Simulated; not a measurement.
SiC (Moissanite 3C):

```
CELL_PARAMETERS angstrom
0.00000 2.17900 2.17900
2.17900 0.00000 2.17900
2.17900 2.17900 0.00000
ATOMIC_POSITIONS crystal
Si 0.00000 0.00000 0.00000
C 0.75000 0.75000 0.75000
```

* Program: an electronic-structure code
* Task: relaxation of cell and atoms
* Functional: revPBE
* Potentials or basis: all-electron LAPW, scalar-relativistic
* Basis error allowed: 0.001 eV/atom
* k mesh: 10 × 10 × 10
* Occupations: fermi-dirac, width 0.05 eV
* Spin: no spin polarisation

At the start: volume 10.35 Å³/atom.

Problem. Where does the relaxation end?

Solution. Over 5 steps the energy falls by 4.8 meV/atom and the volume is 10.62 Å³/atom (+2.7 %); space group F-43m (No. 216, to 0.05 Å).

The path:
| step | energy change (eV) | largest force (eV/Å) | volume (Å³) |
| --- | --- | --- | --- |
| 1 | 0.0000 | 0.0000 | 20.69 |
| 2 | -0.0074 | 0.0000 | 20.98 |
| 3 | -0.0096 | 0.0000 | 21.23 |
| 4 | -0.0096 | 0.0000 | 21.24 |
| 5 | -0.0096 | 0.0000 | 21.24 |

Final structure:
```xyz
2
Lattice="0.0000 2.1982 2.1982 2.1982 0.0000 2.1982 2.1982 2.1982 0.0000" Properties=species:S:1:pos:R:3 pbc="T T T"
Si    0.0000    0.0000    0.0000
C     3.2973    3.2973    3.2973
```

The revPBE cell relaxation behind this (2 atoms in its input) took 20 s of wall time on one thread of Arm Neoverse V1, with a peak memory of 0.26 GiB. Command: `dft run input.yaml --threads 1 --pin off --max-ram 3072MiB --backend cpu --events-out ev --progress --plain --runs-dir out`. The host was shared, so the time is rough. The program was a development build.
